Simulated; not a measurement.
RaF2 (distorted cell), a single point

With the Python package of the program (0.2.0).

Contents of `POSCAR_raf2`:
```text
RaF2
1.0
   0.00000000    3.18400000    3.18400000
   3.18400000    0.00000000    3.18400000
   3.18400000    3.18400000    0.00000000
Ra F
1 2
Direct
   0.99993000    0.99821000    0.00753000
   0.25930000    0.25084000    0.24822000
   0.75075000    0.74824000    0.74752000
```

Run as a notebook:

In [1]:
```python
from pathlib import Path
import warnings

import dft as az
from ase.io import read
import numpy as np
```

In [2]:
```python
warnings.simplefilter("ignore", az.DeckWarning)
```

In [3]:
```python
atoms = read("POSCAR_raf2", format="vasp")
xtal = az.Crystal.from_ase(atoms)

xtal.resolved().tree()["lattice"]
```
Out [3]:
```text
((0.0, 3.184, 3.184), (3.184, 0.0, 3.184), (3.184, 3.184, 0.0))
```

In [4]:
```python
# settings of the run
calculation = (
    xtal.calculation()
    .functional("PBE")
    .pseudopotentials("paw")
    .basis(650)  # plane waves up to this kinetic energy
    .kpoints(4, 4, 4)  # the mesh must be finer for metals
    .occupations("fixed")
    .compute(band_table=True, density=True, potential=True, electron_localization_function=True, output_files={"volumetric_format": "npy"})
)
history = []
outcome = calculation.session().plan().execute(on_event=lambda event: history.append(event["data"]["dr2_ev"]) if event["event"] == "scf_iter" else None)
rep = outcome.report

rep["n_kpoints"], rep["n_symmetry_ops"], rep["n_pw"]
```
Out [4]:
```text
(36, 1, 2421)
```

In [5]:
```python
print("density residual by iteration (eV):", " ".join(f"{value:.1e}" for value in history[:40]))
```
```text
density residual by iteration (eV): 2.9e+01 1.3e+01 4.5e-01 9.1e-02 8.6e-04 4.7e-05 5.6e-06 1.6e-06 2.1e-07 1.7e-09
```

In [6]:
```python
for key in ("converged", "n_iterations", "n_electrons", "n_kpoints", "n_pw", "n_symmetry_ops", "free_energy_ev", "fermi_energy_ev"):
    print(f"{key:18s} {rep[key]}")
```
```text
converged          True
n_iterations       10
n_electrons        34.0
n_kpoints          36
n_pw               2421
n_symmetry_ops     1
free_energy_ev     -16980.71082712638
fermi_energy_ev    4.788959845629243
```

In [7]:
```python
print("band  energy (eV)  occupation, at k =", rep["kpoints_frac"][0])
for band, (e, occ) in enumerate(zip(rep["eigenvalues_ev"][0], rep["occupations"][0]), start=1):
    print(f"{band:4d} {e:12.4f} {occ:9.4f}")
```
```text
band  energy (eV)  occupation, at k = [0.0, 0.0, 0.0]
   1     -53.8221    2.0000
   2     -53.8217    2.0000
   3     -53.8191    2.0000
   4     -53.8157    2.0000
   5     -53.8149    2.0000
   6     -19.9999    2.0000
   7     -14.2776    2.0000
   8     -14.2236    2.0000
   9      -1.5665    2.0000
  10      -1.5595    2.0000
  11      -1.5444    2.0000
  12       3.3231    2.0000
  13       3.3349    2.0000
  14       3.3572    2.0000
  15       4.5809    2.0000
  16       4.6240    2.0000
  17       4.6442    2.0000
  18      10.8485    0.0000
  19      14.5920    0.0000
  20      14.5945    0.0000
  21      16.6397    0.0000
```

In [8]:
```python
rho = outcome.density()
total = sum(ch.density_e_per_ang3 for ch in rho.channels[:2]) if len(rho.channels) < 3 else rho.channels[0].density_e_per_ang3
print("grid", rho.dims, "electrons", round(float(total.mean() * rho.cell_volume_ang3), 4))
print(f"density range {total.min():.4f} to {total.max():.4f} e/A^3")
print(np.array2string(total[:: max(rho.dims[0] // 8, 1), :: max(rho.dims[1] // 8, 1), 0], precision=3, suppress_small=True))
```
```text
grid (45, 45, 45) electrons 34.0
density range 0.0020 to 50.1319 e/A^3
[[50.132  9.333  0.948  0.134  0.044  0.044  0.126  0.89   8.472]
 [ 9.52   1.561  0.276  0.077  0.077  0.078  0.259  1.477  9.097]
 [ 0.962  0.278  0.113  0.19   0.198  0.117  0.265  0.931  1.544]
 [ 0.136  0.08   0.198  0.374  0.216  0.085  0.133  0.273  0.277]
 [ 0.045  0.084  0.215  0.225  0.092  0.048  0.082  0.116  0.08 ]
 [ 0.045  0.083  0.124  0.087  0.048  0.083  0.197  0.192  0.079]
 [ 0.124  0.254  0.258  0.129  0.081  0.2    0.347  0.189  0.077]
 [ 0.876  1.441  0.904  0.265  0.117  0.197  0.192  0.11   0.252]
 [ 8.281  8.715  1.507  0.271  0.081  0.08   0.078  0.254  1.428]]
```

In [9]:
```python
folder = Path(outcome.write_results("fields"))
print("densities in e/A^3, potentials in eV, ELF without unit")
for name in sorted(p.name for p in folder.glob("*.npy")):
    field = np.load(folder / name)
    print(f"{name:16s} {str(field.shape):16s} min {field.min():10.4f}  mean {field.mean():10.4f}  max {field.max():10.4f}")
```
```text
densities in e/A^3, potentials in eV, ELF without unit
elf.npy          (45, 45, 45)     min     0.0000  mean     0.2657  max     0.8142
rho.npy          (45, 45, 45)     min     0.0020  mean     0.5267  max    50.1319
v_es.npy         (45, 45, 45)     min  -134.5090  mean     3.7323  max   150.8756
v_tot.npy        (45, 45, 45)     min  -163.6205  mean    -5.1640  max    95.9174
```

In [10]:
```python
table = np.array(rep["eigenvalues_ev"]) - rep["fermi_energy_ev"]
filling = np.array(rep["occupations"])
weights = np.tile(rep["kweights"], len(table) // len(rep["kweights"]))
print("band   lowest  highest (eV from E_F)  electrons")
for band in range(table.shape[1]):
    if table[:, band].max() > -10:
        print(f"{band + 1:4d} {table[:, band].min():8.3f} {table[:, band].max():8.3f} {weights @ filling[:, band]:18.4f}")
print("electrons counted from the table:", round(float(weights @ filling.sum(axis=1)), 5))
```
```text
band   lowest  highest (eV from E_F)  electrons
   9   -6.910   -6.355             2.0000
  10   -6.881   -6.348             2.0000
  11   -6.577   -6.245             2.0000
  12   -1.549   -0.978             2.0000
  13   -1.454   -0.411             2.0000
  14   -1.432   -0.374             2.0000
  15   -0.916   -0.208             2.0000
  16   -0.308   -0.078             2.0000
  17   -0.275    0.000             2.0000
  18    6.060    9.074             0.0000
  19    9.148   10.219             0.0000
  20    9.532   11.642             0.0000
  21    9.633   12.584             0.0000
electrons counted from the table: 34.0
```

Absolute energies stand on the zero of these potentials, so only differences at equal settings mean something. A total without «per atom» is that of the cell as typed. With fixed filling the reported Fermi level is the top filled level among the k-points of the SCF. Energy and stress may still move on a finer k-point mesh. Only differences from the Fermi energy are physical; the zero of the scale is a convention. Densities and potentials on the grid are those of the valence electrons, and inside the cores they hang on the potentials used. The cell is a database structure, distorted on purpose. Levels are Kohn-Sham eigenvalues on this mesh, without spin-orbit coupling. The whole script took 15 s on 1 thread of Arm Neoverse V1, on a shared host, peak memory 0.55 GiB.

(Lines on the test bed's own set-up are left out of the output.)
